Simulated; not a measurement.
# Te2Mo (P6_3/mmc): settings compared

The runs below take Te2Mo through band structure, single point, equation of state, with PBE+U, revPBE, PBE.

Everything below comes from runs of the program. Logs are shortened: lines on timing, memory, paths and dates and some standing lists are left out, and cuts for length are marked.

**Experimental background.**

“Broadband infrared study of pressure-tunable Fano resonance and metallization transition in 2H-MoTe2”, 2022, pmc:9569381 quotes, for a bulk crystal of Te2Mo at 300 K: band gap 0.88 ± 0.05 eV (indirect).

The results are compared with them further down.

**1. Starting point**

It takes space group P6_3/mmc (No. 194, hexagonal). Conventional cell: a = 3.518 Å, b = 3.518 Å, c = 13.974 Å, α = 90.00°, β = 90.00°, γ = 120.00°. Te (site symmetry 3m) is surrounded by 3 Mo at 2.72 Å. Mo (site symmetry -6m2) is surrounded by 6 Te at 2.72 Å.

**2. Band structure, PBE+U**

File input.yaml:

```yaml
crystal:
  lattice:
    - [3.5182, 0.0, 0.0]
    - [-1.7591, 3.0468505756, 0.0]
    - [0.0, 0.0, 13.9736]
  atoms:
    - { symbol: Te, position: [0.6666666667, 0.3333333333, 0.379] }
    - { symbol: Te, position: [0.3333333333, 0.6666666667, 0.879] }
    - { symbol: Te, position: [0.6666666667, 0.3333333333, 0.121] }
    - { symbol: Te, position: [0.3333333333, 0.6666666667, 0.621] }
    - { symbol: Mo, position: [0.6666666667, 0.3333333333, 0.75] }
    - { symbol: Mo, position: [0.3333333333, 0.6666666667, 0.25] }
hamiltonian:
  xc: pbe
  pseudopotentials: { kind: paw }
  hubbard: { sites: [{ species: Mo, l: d, u_eff: 6.2 }] }
kpoints:
  mp_grid: { grid: [9, 9, 2] }
  band_path:
    path:
      - [[0.0, 0.0, 0.0], [0.5, 0.0, 0.0], [0.3333333333, 0.3333333333, 0.0], [0.0, 0.0, 0.0], [0.0, 0.0, 0.5], [0.5, 0.0, 0.5], [0.3333333333, 0.3333333333, 0.5], [0.0, 0.0, 0.5]]
      - [[0.5, 0.0, 0.5], [0.5, 0.0, 0.0]]
      - [[0.3333333333, 0.3333333333, 0.0], [0.3333333333, 0.3333333333, 0.5]]
    npoints: 14
scf:
  occupations: { method: fermi_dirac, width: 0.05 }
  n_extra_bands: 15
output:
  forces: true
  stress: true
  eigenvalues: true
  fatbands: true
  write_density: true
  write_potential: true
  elf: true
  volumetric_format: npy
```

Potentials or basis: built-in PAW.

On the command line:

```console
$ dft run input.yaml --threads 2 --pin off --max-ram 5120MiB --backend cpu --events-out ev --progress --plain --runs-dir out
```

Output:

```text
Warning: RAYON_NUM_THREADS=2 ignored (pool sized by the plan → 2); use --threads N
Te: projections on atomic orbitals take those of the free atom [Kr] 4d10 5s2 5p4, of charge +0.00 (hamiltonian.pseudopotentials.projection_atoms); the dataset's partial waves leave at most 7.8e-6 of an orbital's norm unspanned inside its sphere
Mo: projections on atomic orbitals take those of the free atom [Ar 3d10] 4s2 4p6 4d5 5s1, of charge +0.00 (hamiltonian.pseudopotentials.projection_atoms); the dataset's partial waves leave at most 6.0e-6 of an orbital's norm unspanned inside its sphere
scf.n_extra_bands = 15 over 46 filled bands (N_el = 92.0): the run solves 61 bands
Engine: dft, x86_64-unknown-linux-gnu
Pseudopotentials: kind: paw
Pseudopotential: Te, paw, valence charge 16, recommended cutoff 420 eV (normal), Te.paw
Pseudopotential: Mo, paw, valence charge 14, recommended cutoff 420 eV (normal), Mo.paw
Functional definition: PBE
  parameter kappa = 0.804
  parameter beta = 0.06672455060314922
  exchange = pbe_x(kappa = kappa, mu = beta*pi^2/3)
  correlation = pbe_c(beta = beta)
Crystal: 6 atoms, lattice volume = 149.789 Å³
Basis set: ecut = 420 eV, 2909 PW (Γ), exchange–correlation on 48×48×192 points (8 copies of the dense FFT grid, shifted against one another)
Bands: 61, of which v1, the nominal top of the filled ones, is band 46 counted from 1 (45 counted from 0)
Symmetry: 24 space group operations
Space group: P63/mmc (ITA 194), of the structure as read, at distance tolerance 5.3e-5 Å
k-points: 24 of 162
Non-local potential: Te, projectors of the file, l = 0: 2, l = 1: 2, l = 2: 2, l = 3: 2
Non-local potential: Mo, projectors of the file, l = 0: 3, l = 1: 2, l = 2: 2, l = 3: 1
PAW form: soft (Blöchl's): semilocal exchange-correlation on the pseudo side does not see the compensation charge
PAW one-centre angular grid: Te, 590 points (default); XC on 64 Gauss nodes
PAW one-centre angular grid: Mo, 590 points (default); XC on 64 Gauss nodes
Initial density: superposition of atomic densities (chi_scale 0.1, normalization cell, long waves of neutral atoms under a Hubbard term (reshape's long-wave potential 0.01 eV rms, cloud 2.92 Å wide))
Initial wavefunctions: pseudopotential atomic-orbital guess
Functional: x = pbe(κ = 0.804, μ = 0.2195149727645171), c = pbe(β = 0.06672455060314922)
SCF iter   1: F=—  HF=-37819.350842 eV  |F-HF|=—  |Δ(HF+E_count)|=         —  Δρ=5.44e-2  dr2=6.31e0  ethr=3.10e-3  ⟨swp⟩=6.8  Hψ=5960  notcnv=0  defer=19
preconditioner: auto → Resta (q_TF=auto, 2.515 Å⁻¹)  ε∞=4.9  [insulator: Δε(μ)=0.769 eV  Ē_g=9.228 eV  σ=0.050 eV  W_gap=1.00  n_scr=52 (ndim 8)  ℏωp=18.2 eV  f_vac=0.007  D(μ)=0.00/eV (n_scr^D=0)  ε∞_Penn≈4.9]
SCF iter   2: F=—  HF=-37818.321545 eV  |F-HF|=—  |Δ(HF+E_count)|=    1.03e0  Δρ=2.26e-2  dr2=3.03e0  ethr=3.10e-3  ⟨swp⟩=3.0  Hψ=2647  notcnv=0  defer=142
SCF iter   3: F=—  HF=-37818.142402 eV  |F-HF|=—  |Δ(HF+E_count)|=   1.79e-1  Δρ=1.31e-2  dr2=4.83e-1  ethr=3.10e-3  ⟨swp⟩=2.1  Hψ=1659  notcnv=0  defer=142
SCF iter   4: F=—  HF=-37818.095938 eV  |F-HF|=—  |Δ(HF+E_count)|=   4.65e-2  Δρ=2.03e-3  dr2=6.51e-3  ethr=5.25e-4  ⟨swp⟩=3.0  Hψ=2044  notcnv=0  defer=142
SCF iter   5: F=—  HF=-37818.099372 eV  |F-HF|=—  |Δ(HF+E_count)|=   3.43e-3  Δρ=1.24e-3  dr2=3.84e-3  ethr=7.07e-6  ⟨swp⟩=2.6  Hψ=2318  notcnv=0  defer=142
SCF iter   6: F=—  HF=-37818.100540 eV  |F-HF|=—  |Δ(HF+E_count)|=   1.17e-3  Δρ=4.37e-4  dr2=2.63e-4  ethr=4.18e-6  ⟨swp⟩=2.1  Hψ=1767  notcnv=0  defer=142
SCF iter   7: F=—  HF=-37818.101255 eV  |F-HF|=—  |Δ(HF+E_count)|=   7.15e-4  Δρ=2.77e-4  dr2=2.69e-4  ethr=2.86e-7  ⟨swp⟩=2.1  Hψ=2464  notcnv=0  defer=142
SCF iter   8: F=—  HF=-37818.101478 eV  |F-HF|=—  |Δ(HF+E_count)|=   2.23e-4  Δρ=1.49e-4  dr2=3.44e-5  ethr=2.86e-7  ⟨swp⟩=2.0  Hψ=2427  notcnv=0  defer=142
SCF iter   9: F=—  HF=-37818.101521 eV  |F-HF|=—  |Δ(HF+E_count)|=   4.31e-5  Δρ=5.10e-5  dr2=8.98e-6  ethr=3.74e-8  ⟨swp⟩=2.2  Hψ=2476  notcnv=0  defer=142
SCF iter  10: F=—  HF=-37818.101525 eV  |F-HF|=—  |Δ(HF+E_count)|=   4.44e-6  Δρ=2.32e-5  dr2=2.02e-6  ethr=9.76e-9  ⟨swp⟩=2.0  Hψ=2426  notcnv=0  defer=142
SCF iter  11: F=-37818.101526 eV  HF=-37818.101526 eV  |F-HF|=4.87e-8  |Δ(HF+E_count)|=   3.78e-7  Δρ=5.68e-6  dr2=5.76e-8  ethr=1.09e-10  ⟨swp⟩=15.3  Hψ=11289  notcnv=0
SCF 1 converged in 11 iterations: F = -37818.101526 eV  dr2 = 5.76e-8
NSCF: frozen V_eff on 129 k-points
SCF converged after 11 iterations
Free energy (F): -37818.101526 eV
Harris-Foulkes:  -37818.101526 eV  (|F-HF|=4.87e-8)
Internal energy: -37818.101396 eV  (E = F + TS)
E sigma→0 (E₀):  -37818.101461 eV
Entropy (-TS):   -0.000130 eV (-0.022 meV/atom)
Fermi energy:    12.666371 eV
--- Per-component energies (eV) ---
  E_band       = -1144.893571
  E_kinetic    = 1610.922993
  E_local      = -7399.057019  (includes V_loc(G=0)·N_el)
  E_nonlocal   = -951.883499
  E_hartree    = 4143.858849
  E_xc         = -866.143538
  E_vxc        = -877.467802  (∫ρ·V_xc dr)
  E_hubbard    = 15.205802  (on-site DFT+U / exact-exchange correction)
  E_vhub       = -4.108019  (the Hubbard potential's part of the band-sum identity)
  E_paw        = -25054.382766  (= ΣΔE_a)
  E_vpaw       = -1811.022523  (= ΣTr[D̂ρ^β])
  E_aug_tail   = -0.000602  (compensation charges beyond the density's cutoff)
  E_ewald      = -9316.621616
  E_smearing   = -0.000130  (= −TS)
  E_closure    = 0.000000  (closes the sum)
  Σ components = -37818.101526   (vs F -37818.101526, Δ=0.00e0)
--- Forces (eV/Å), atoms counted from 1 ---
  atom   1  Te    -0.00000000    -0.00000000     0.05089312
  atom   2  Te     0.00000000     0.00000000     0.05089312
  atom   3  Te    -0.00000000    -0.00000000    -0.05089312
  atom   4  Te     0.00000000     0.00000000    -0.05089312
  atom   5  Mo     0.00000000    -0.00000000     0.00000000
  atom   6  Mo     0.00000000     0.00000000     0.00000000
  max |Σ_I F_I| component: 8.10e-18 eV/Å
--- Stress (GPa, compression-positive) ---
        2.318851       0.000000       0.000000
        0.000000       2.318851       0.000000
        0.000000       0.000000       2.221569
  P = ⅓ Tr σ = 2.2864 GPa (22.864 kbar)
--- Band table (eV; the first three rows and the last of 24) ---
  k-point 0: bands = ["-48.0621", "-48.0619", "-24.2932", "-24.2932", "-24.2929", "-24.2929", "-24.2840", "-24.2840", "-24.2838", "-24.2838", "-24.2245", "-24.2245", "-24.2230", "-24.2230", "-24.2143", "-24.2143", "-24.2129", "-24.2129", "-24.2026", "-24.2012", "-24.1928", "-24.1914", "-22.1739", "-22.1739", "-22.1293", "-22.1293", "-22.1293", "-22.1293", "-0.5804", "-0.2486", "0.2639", "0.7760", "6.4648", "7.6447", "9.3487", "10.5337", "10.5337", "10.5485", "10.5485", "10.9421", "11.4333", "11.4333", "11.4700", "11.4700", "12.1056", "12.1394", "15.3598", "15.3598", "15.4917", "15.4917", "15.5558", "15.5558", "15.8141", "15.8141", "18.2032", "18.6830", "19.6459", "20.1090", "20.8024", "21.3796", "21.3796"]
  k-point 1: bands = ["-48.0620", "-48.0620", "-24.2931", "-24.2931", "-24.2931", "-24.2931", "-24.2839", "-24.2839", "-24.2839", "-24.2839", "-24.2238", "-24.2238", "-24.2238", "-24.2238", "-24.2136", "-24.2136", "-24.2136", "-24.2136", "-24.2020", "-24.2020", "-24.1921", "-24.1921", "-22.1739", "-22.1739", "-22.1293", "-22.1293", "-22.1293", "-22.1293", "-0.4545", "-0.4545", "0.5565", "0.5565", "6.9377", "6.9377", "10.2449", "10.2449", "10.5410", "10.5410", "10.5410", "10.5410", "11.4517", "11.4517", "11.4517", "11.4517", "12.1198", "12.1198", "15.3943", "15.3943", "15.3943", "15.3943", "15.7159", "15.7159", "15.7159", "15.7159", "18.5347", "18.5347", "20.3486", "20.3486", "20.4181", "20.4181", "21.5961"]
  k-point 2: bands = ["-48.0607", "-48.0606", "-24.2923", "-24.2919", "-24.2905", "-24.2901", "-24.2855", "-24.2853", "-24.2816", "-24.2814", "-24.2255", "-24.2250", "-24.2239", "-24.2237", "-24.2172", "-24.2158", "-24.2146", "-24.2131", "-24.2013", "-24.2001", "-24.1914", "-24.1901", "-22.1665", "-22.1665", "-22.1462", "-22.1461", "-22.1325", "-22.1325", "-0.4073", "-0.0785", "0.3897", "0.8852", "6.6621", "7.8336", "9.2568", "10.1589", "10.1906", "10.6747", "10.7003", "10.8498", "10.9864", "11.2007", "11.2502", "11.4098", "11.9326", "12.3529", "14.8247", "14.8681", "14.8981", "14.9467", "15.1663", "15.4455", "15.4876", "15.6888", "18.8130", "19.3516", "19.6998", "20.5878", "20.9864", "21.1427", "21.2092"]
  k-point 23: bands = ["-48.0506", "-48.0506", "-24.2926", "-24.2926", "-24.2755", "-24.2755", "-24.2721", "-24.2721", "-24.2713", "-24.2713", "-24.2419", "-24.2419", "-24.2314", "-24.2314", "-24.2196", "-24.2196", "-24.2192", "-24.2192", "-24.1933", "-24.1933", "-24.1795", "-24.1795", "-22.2447", "-22.2447", "-22.2046", "-22.2046", "-22.1025", "-22.1025", "1.9172", "1.9172", "2.1137", "2.1137", "7.6550", "7.6550", "7.7176", "7.7176", "8.4153", "8.4153", "8.8214", "8.8214", "9.7073", "9.7073", "10.4593", "10.4593", "12.1461", "12.1461", "13.0022", "13.0022", "14.1048", "14.1048", "14.7975", "14.7975", "16.1394", "16.1394", "17.4946", "17.4946", "18.3094", "18.3094", "19.7955", "19.7955", "21.3199"]
Occupation matrices written to <dir>
```

Wall time 83 s (2 threads of Intel Xeon at 2.50GHz (Skylake/Cascade Lake), shared host); peak memory 1.3 GiB.

Results:

- Free energy: -37818.1015 eV
- Pressure: 2.3 GPa
- Largest force: 0.051 eV/Å
- Band gap on the k mesh: 0.64 eV, indirect (least direct gap 0.70 eV)
- Band gap along the path: 0.62 eV, indirect (least direct gap 0.70 eV)

Forces on the atoms (eV/Å):
```
Te   0.000  0.000  0.051
Te   0.000  0.000  0.051
Te   0.000  0.000 -0.051
Te   0.000  0.000 -0.051
Mo   0.000  0.000  0.000
Mo   0.000  0.000  0.000
```

Levels at the corners of the path, in eV from the valence-band top:
```csv
point,band 44,band 45,band 46,band 47,band 48,band 49
Γ,-0.91,-0.27,-0.24,2.98,2.98,3.11
M,-1.10,-0.53,-0.24,1.23,1.26,1.33
K,-1.75,-0.33,-0.08,0.62,0.62,1.26
Γ,-0.91,-0.27,-0.24,2.98,2.98,3.11
A,-0.93,-0.26,-0.26,3.02,3.02,3.02
L,-1.11,-0.38,-0.38,1.29,1.29,1.45
H,-1.92,-0.23,-0.23,0.63,0.63,1.73
A,-0.93,-0.26,-0.26,3.02,3.02,3.02
L,-1.11,-0.38,-0.38,1.29,1.29,1.45
M,-1.10,-0.53,-0.24,1.23,1.26,1.33
K,-1.75,-0.33,-0.08,0.62,0.62,1.26
H,-1.92,-0.23,-0.23,0.63,0.63,1.73
```

Eigenvalues of the final occupation matrices:
```
  site  spin  trace               eigenvalues
site 1     1   2.78  0.53 0.53 0.55 0.55 0.63
site 2     1   2.78  0.53 0.53 0.55 0.55 0.63
```

Caveat: spin-orbit coupling is left out, which moves the levels of the heavy elements; this functional lacks dispersion, which binds the layers, so the pressure and a relaxed spacing across them are unreliable; the U is typed as a test and isn't derived for this compound.

**3. Single point, revPBE, 23.47 Å³/atom (volume scaled by 0.94)**

File input.yaml:

```yaml
crystal:
  lattice:
    - [3.4463798477, 0.0, 0.0]
    - [-1.7231899238, 2.9846524992, 0.0]
    - [0.0, 0.0, 13.6883444487]
  atoms:
    - { symbol: Te, position: [0.6666666667, 0.3333333333, 0.379] }
    - { symbol: Te, position: [0.3333333333, 0.6666666667, 0.879] }
    - { symbol: Te, position: [0.6666666667, 0.3333333333, 0.121] }
    - { symbol: Te, position: [0.3333333333, 0.6666666667, 0.621] }
    - { symbol: Mo, position: [0.6666666667, 0.3333333333, 0.75] }
    - { symbol: Mo, position: [0.3333333333, 0.6666666667, 0.25] }
hamiltonian:
  xc: revpbe
  pseudopotentials: { kind: paw }
kpoints:
  mp_grid: { grid: [9, 9, 2] }
scf:
  occupations: { method: fermi_dirac, width: 0.05 }
output:
  forces: true
  stress: true
  eigenvalues: true
```

Potentials or basis: built-in PAW.

On the command line:

```console
$ dft run input.yaml --threads 2 --pin off --max-ram 5120MiB --backend cpu --events-out ev --progress --plain --runs-dir out
```

Wall time 10 s (2 threads of Intel Xeon at 2.50GHz (Skylake/Cascade Lake), shared host); peak memory 0.51 GiB.

It converged, with:

```
Free energy            : -37868.0396 eV
Pressure               : 12.0 GPa
Largest force          : 1.187 eV/Å
Band gap on the k mesh : 0.76 eV, indirect (least direct gap 1.14 eV)
```

Caveat: odd divisions of the mesh miss points on the zone boundary, where band edges often lie, so the gap on the mesh can be too wide; spin-orbit coupling is left out, which moves the levels of the heavy elements; this functional lacks dispersion, which binds the layers, so the pressure and a relaxed spacing across them are unreliable; the PAW data sets come from PBE, with cores solved anew for the run's functional, which leaves a small shift of forces and pressure; forces of over 1 eV/Å show positions far from the minimum, so gaps and moduli don't describe the material at rest.

**4. Single point, revPBE, 23.97 Å³/atom (volume scaled by 0.96)**

input.yaml, as its differences from that of step 3:

```diff
@@ -2,5 +2,5 @@
   lattice:
-    - [3.4463798477, 0.0, 0.0]
-    - [-1.7231899238, 2.9846524992, 0.0]
-    - [0.0, 0.0, 13.6883444487]
+    - [3.470650928, 0.0, 0.0]
+    - [-1.735325464, 3.0056718713, 0.0]
+    - [0.0, 0.0, 13.7847444167]
   atoms:
```

On the command line:

```console
$ dft run input.yaml --threads 2 --pin off --max-ram 5120MiB --backend cpu --events-out ev --progress --plain --runs-dir out
```

Wall time 11 s (2 threads of Intel Xeon at 2.50GHz (Skylake/Cascade Lake), shared host); peak memory 0.52 GiB.

Results (log left out):

- Free energy: -37868.2367 eV
- Pressure: 9.2 GPa
- Largest force: 0.844 eV/Å
- Band gap on the k mesh: 0.77 eV, indirect (least direct gap 1.10 eV)

Caveat: odd divisions of the mesh miss points on the zone boundary, where band edges often lie, so the gap on the mesh can be too wide; spin-orbit coupling is left out, which moves the levels of the heavy elements; this functional lacks dispersion, which binds the layers, so the pressure and a relaxed spacing across them are unreliable; the PAW data sets come from PBE, with cores solved anew for the run's functional, which leaves a small shift of forces and pressure.

**5. Single point, revPBE, 24.47 Å³/atom (volume scaled by 0.98)**

input.yaml, as its differences from that of step 4:

```diff
@@ -2,5 +2,5 @@
   lattice:
-    - [3.470650928, 0.0, 0.0]
-    - [-1.735325464, 3.0056718713, 0.0]
-    - [0.0, 0.0, 13.7847444167]
+    - [3.494587208, 0.0, 0.0]
+    - [-1.747293604, 3.0264012979, 0.0]
+    - [0.0, 0.0, 13.8798146239]
   atoms:
```

On the command line:

```console
$ dft run input.yaml --threads 2 --pin off --max-ram 5120MiB --backend cpu --events-out ev --progress --plain --runs-dir out
```

It took 11 s on 2 threads of Intel Xeon at 2.50GHz (Skylake/Cascade Lake), shared host; peak memory 0.53 GiB.

The run converged. Its results:

| Quantity | Value |
| --- | --- |
| Free energy | -37868.3836 eV |
| Pressure | 6.6 GPa |
| Largest force | 0.527 eV/Å |
| Band gap on the k mesh | 0.79 eV, indirect (least direct gap 1.07 eV) |

Caveat: odd divisions of the mesh miss points on the zone boundary, where band edges often lie, so the gap on the mesh can be too wide; spin-orbit coupling is left out, which moves the levels of the heavy elements; this functional lacks dispersion, which binds the layers, so the pressure and a relaxed spacing across them are unreliable; the PAW data sets come from PBE, with cores solved anew for the run's functional, which leaves a small shift of forces and pressure.

**6. Single point, revPBE, 24.96 Å³/atom**

input.yaml, as its differences from that of step 5:

```diff
@@ -2,5 +2,5 @@
   lattice:
-    - [3.494587208, 0.0, 0.0]
-    - [-1.747293604, 3.0264012979, 0.0]
-    - [0.0, 0.0, 13.8798146239]
+    - [3.5182, 0.0, 0.0]
+    - [-1.7591, 3.0468505756, 0.0]
+    - [0.0, 0.0, 13.9736]
   atoms:
```

Potentials or basis: built-in PAW.

On the command line:

```console
$ dft run input.yaml --threads 2 --pin off --max-ram 5120MiB --backend cpu --events-out ev --progress --plain --runs-dir out
```

Run time: 15 s. Hardware: 2 threads of Intel Xeon at 2.50GHz (Skylake/Cascade Lake), shared host; peak memory 0.53 GiB.

Results (log left out):

```yaml
Free_energy: -37868.4856 eV
Pressure: 4.3 GPa
Largest_force: 0.234 eV/Å
Band_gap_on_the_k_mesh: 0.80 eV, indirect (least direct gap 1.04 eV)
```

Caveat: odd divisions of the mesh miss points on the zone boundary, where band edges often lie, so the gap on the mesh can be too wide; spin-orbit coupling is left out, which moves the levels of the heavy elements; this functional lacks dispersion, which binds the layers, so the pressure and a relaxed spacing across them are unreliable; the PAW data sets come from PBE, with cores solved anew for the run's functional, which leaves a small shift of forces and pressure.

**7. Single point, revPBE, 25.46 Å³/atom (volume scaled by 1.02)**

input.yaml, as its differences from that of step 6:

```diff
@@ -2,5 +2,5 @@
   lattice:
-    - [3.5182, 0.0, 0.0]
-    - [-1.7591, 3.0468505756, 0.0]
-    - [0.0, 0.0, 13.9736]
+    - [3.5415000168, 0.0, 0.0]
+    - [-1.7707500084, 3.067028982, 0.0]
+    - [0.0, 0.0, 14.0661430943]
   atoms:
@@ -23 +23,5 @@
   eigenvalues: true
+  write_density: true
+  write_potential: true
+  elf: true
+  volumetric_format: npy
```

On the command line:

```console
$ dft run input.yaml --threads 2 --pin off --max-ram 5120MiB --backend cpu --events-out ev --progress --plain --runs-dir out
```

It took 29 s on 2 threads of Intel Xeon at 2.50GHz (Skylake/Cascade Lake), shared host; peak memory 0.53 GiB.

Results (log left out):

```
Free energy            : -37868.5472 eV
Pressure               : 2.3 GPa
Largest force          : 0.036 eV/Å
Band gap on the k mesh : 0.81 eV, indirect (least direct gap 1.01 eV)
```

Caveat: odd divisions of the mesh miss points on the zone boundary, where band edges often lie, so the gap on the mesh can be too wide; spin-orbit coupling is left out, which moves the levels of the heavy elements; this functional lacks dispersion, which binds the layers, so the pressure and a relaxed spacing across them are unreliable; the PAW data sets come from PBE, with cores solved anew for the run's functional, which leaves a small shift of forces and pressure.

(Part 1 of 2 ends here.)
